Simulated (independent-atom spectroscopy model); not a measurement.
Microprobe k-ratios of TaNi₂Te₃

Material: TaNi₂Te₃, density 7.923 g/cm³ (from a DFT-relaxed cell). k-ratios are calculated against notional pure-element standards by Monte Carlo with 8000 tracks; absorption is included, secondary fluorescence is not, and H to Be give no line.

Input settings:

```yaml
task: "epma"
elements: ["Ta", "Ni", "Te"]
counts: [1, 2, 3]
density: 7.923   # g/cm^3
beam_energy: 25.0   # keV
take_off_angle: 52.5   # deg
```

Beam 25 keV at normal incidence, take-off angle 52.5°.

```tsv
line	mass share (%)	k-ratio	k / mass fraction	escaping fraction	mean depth (nm)
Ta Lα	26.6	0.246	0.93	0.92	420
Ni Kα	17.2	0.188	1.09	0.90	440
Te Lα	56.2	0.511	0.91	0.77	490
```

Run: 1.1 s of CPU time on 1 thread of Intel(R) Xeon(R) Processor @ 2.60GHz (shared host), peak memory 0.87 GiB. The time includes the standards where they had not yet been cached.
